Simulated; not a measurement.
The system is SbPt.

```
Pt Sb
1.0
     4.12000    0.00000    0.00000
    -2.06000    3.56802    0.00000
     0.00000    0.00000    5.47000
Pt Sb
2 2
Direct
  0.00000 0.00000 0.50000
  0.00000 0.00000 0.00000
  0.66667 0.33333 0.75000
  0.33333 0.66667 0.25000
```

| Item | Value |
| --- | --- |
| Program | unnamed code |
| Task | single point |
| Functional | PBE |
| Potentials or basis | built-in PAW |
| Cutoff | 420 eV (not typed: the program's choice for these potentials) |
| k mesh | 8 × 8 × 5 |
| Occupations | fermi-dirac, width 0.05 eV |
| Spin | no spin polarisation |

On this cell: pressure 9.6 GPa; largest force under 0.003 eV/Å; band gap on the k mesh none (metal or under the smearing width).

The same run follows on a disturbed copy (atoms moved at random, drawn with an rms of 0.05 Å):

```
CELL_PARAMETERS angstrom
4.12000 0.00000 0.00000
-2.06000 3.56802 0.00000
0.00000 0.00000 5.47000
ATOMIC_POSITIONS crystal
Pt 0.00175 0.00410 0.49856
Pt 0.99068 0.99850 0.99591
Sb 0.65467 0.32161 0.74768
Sb 0.33154 0.67070 0.24422
```

Question: What does the disturbed cell give?

Answer: The energy (extrapolated to zero smearing) moves by +3.5 meV/atom; pressure 9.7 GPa; largest force 0.399 eV/Å; band gap on the k mesh none (metal or under the smearing width).

Forces in eV/Å, atoms in the order of the input:
```
Pt  -0.077 -0.153 -0.245
Pt   0.046 -0.100  0.176
Sb   0.070  0.390 -0.051
Sb  -0.039 -0.137  0.120
```

Stress tensor (GPa, compression positive):
```
10.61  0.20  0.03
 0.20  8.70 -0.04
 0.03 -0.04  9.88
```

Of two timed runs behind this (PBE single point; inputs of 4 atoms), the shorter took 2.2 s of wall time and the longer 19 s, on 2 threads of Arm Neoverse V2. Launch command: `dft run input.yaml --threads 2 --pin off --max-ram 5120MiB --backend cpu --events-out ev --progress --plain --runs-dir out`. The hosts were shared with other jobs. The program was a development build.
